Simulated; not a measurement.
TiClO: converged, but where?

TiClO is taken in the coordinates of a database entry, unrelaxed (space group Pmmn), 6 atoms in the cell. Forces or pressure are large there, so the entry is far from the computed equilibrium and may be faulty or of a sample under other conditions. Source: COD entry 1538554; it may be a high-temperature, high-pressure or metastable form.

The calculation used an electronic-structure code, DFT, PBE, PAW, plane waves, scalar-relativistic.

```yaml
crystal:
  lattice:
    - [3.38, 0.0, 0.0]
    - [0.0, 3.79, 0.0]
    - [0.0, 0.0, 8.03]
  atoms:
    - { symbol: Ti, position: [0.0, 0.5, 0.122], spin: 1.0 }
    - { symbol: Ti, position: [0.5, 0.0, 0.878], spin: -1.0 }
    - { symbol: Cl, position: [0.5, 0.5, 0.32] }
    - { symbol: Cl, position: [0.0, 0.0, 0.68] }
    - { symbol: O, position: [0.5, 0.5, 0.935] }
    - { symbol: O, position: [0.0, 0.0, 0.065] }
magnetization:
  spin_polarized: true
hamiltonian:
  xc: pbe
  pseudopotentials: { kind: paw }
basis:
  ecutwfc: 420
kpoints:
  mp_grid: { grid: [6, 6, 3] }
scf:
  occupations: { method: gaussian, width: 0.03 }
  lower_state_search: "off"
output:
  forces: true
  stress: true
```

Wall time and machine: 27 s on 2 threads of Arm Neoverse V2 (shared host), peak memory 0.44 GiB.

The end of the output:

```
SCF converged after 40 iterations
Magnetization: 0.0000 μB (25.0000 up, 25.0000 down)
Absolute magnetization: 1.9786 μB (∫|ρ↑−ρ↓|, with the PAW one-centre terms)
Spin contamination: 0.9148 ħ² per cell (⟨S²⟩ above its minimum at these occupations)
Per-site moments (μB) at R_I (Å): [(0.5996, 0.8041), (-0.5996, 0.8041), (0.0122, 0.9571), (-0.0122, 0.9571), (0.0419, 0.8041), (-0.0419, 0.8041)]
Free energy (F): -8301.723198 eV
Harris-Foulkes:  -8301.723198 eV  (|F-HF|=7.79e-10)
Internal energy: -8301.721944 eV  (E = F + TS)
E sigma→0 (E₀):  -8301.722571 eV
Entropy (-TS):   -0.001254 eV (-0.209 meV/atom)
Fermi energy:    8.213754 eV
--- Forces (eV/Å), atoms counted from 1 ---
  atom   1  Ti     0.00000000     0.00000000    -1.38037659
  atom   2  Ti     0.00000000     0.00000000     1.38041053
  atom   3  Cl     0.00000000     0.00000000     1.19072922
  atom   4  Cl     0.00000000     0.00000000    -1.19070270
  atom   5  O      0.00000000     0.00000000     0.22735238
  atom   6  O      0.00000000     0.00000000    -0.22735921
--- Stress (GPa, compression-positive) ---
        5.120675       0.000000       0.000000
        0.000000       1.075902       0.000000
        0.000000       0.000000       5.955952
  P = ⅓ Tr σ = 4.0508 GPa (40.508 kbar)
```

The mesh is too coarse to rank close states of a metal with certainty: differences of some tens of meV/atom may change, at times in sign.

A semilocal functional without U tends to delocalise d and f electrons, and can give a metal where the real compound is an insulator. A small moment in a metal is sensitive to the mesh and the smearing.

Site moments are taken inside atomic spheres and don't add up to the total.

Problem. The run converged. Is this the lowest state of the cell, and if not, what lies lower and how is it reached?

Solution. No, on this mesh. A state 4.2 meV/atom (0.025 eV per cell) lower exists in this cell: ferromagnetic, site moments Ti1 0.64, Ti2 0.64 μB, total 2.00 μB per cell, no gap on the k-mesh. It was reached from: parallel moments, default search for lower states [Ti1 1.00, Ti2 1.00 μB]; parallel moments scaled by 0.1, plain SCF [Ti1 0.10, Ti2 0.10 μB]. The wrong state matters: forces differ by up to 0.23 eV/Å (largest force 1.61 there, 1.38 eV/Å here). States within about 5 meV/atom are too close for this mesh, smearing and search to settle their order. The order of the states may change once the cell relaxes. “Lowest” means lowest among the runs made in this cell.
